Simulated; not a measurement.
**CdSe (Cadmoselite): the effect of functional**

CdSe (Cadmoselite):

```
Cd Se
1.0
     4.21222    0.00000    0.00000
    -2.10611    3.64789    0.00000
     0.00000    0.00000    6.87669
Cd Se
2 2
Direct
  0.66667 0.33333 0.50000
  0.33333 0.66667 0.00000
  0.66667 0.33333 0.88500
  0.33333 0.66667 0.38500
```

The cell isn't the ideal one: volume scaled by 0.94.

Alike in all runs:

```yaml
Program: an electronic-structure code
Task: single point
Potentials_or_basis: all-electron LAPW, scalar-relativistic
Cutoff: 271 eV (chosen from the basis error)
Basis_error_allowed: 0.002 eV/atom
k_mesh: 7 × 7 × 4
Occupations: fermi-dirac, width 0.05 eV
Spin: no spin polarisation
```

Task: One run gave: gap on the mesh 0.55 eV; pressure 1.7 GPa; largest force 0.32 eV/Å. Which functional did it use?
A. PBEsol
B. r2SCAN
C. LDA

Result: C.

| functional | gap on the mesh (eV) | pressure (GPa) | largest force (eV/Å) |
| --- | --- | --- | --- |
| LDA | 0.55 | 1.7 | 0.32 |
| PBEsol | 0.70 | 3.9 | 0.33 |
| r2SCAN | 1.35 | 5.7 | 0.35 |

Wall-clock times with 4 atoms in the input: LDA single point, 36 s; PBEsol single point, 36 s; r2SCAN single point, 42 s. They ran on 2 threads of AMD EPYC 7R43 (Zen 3). The times give a sense of scale, and aren't a controlled comparison. The hosts were shared, and the program was a development build.
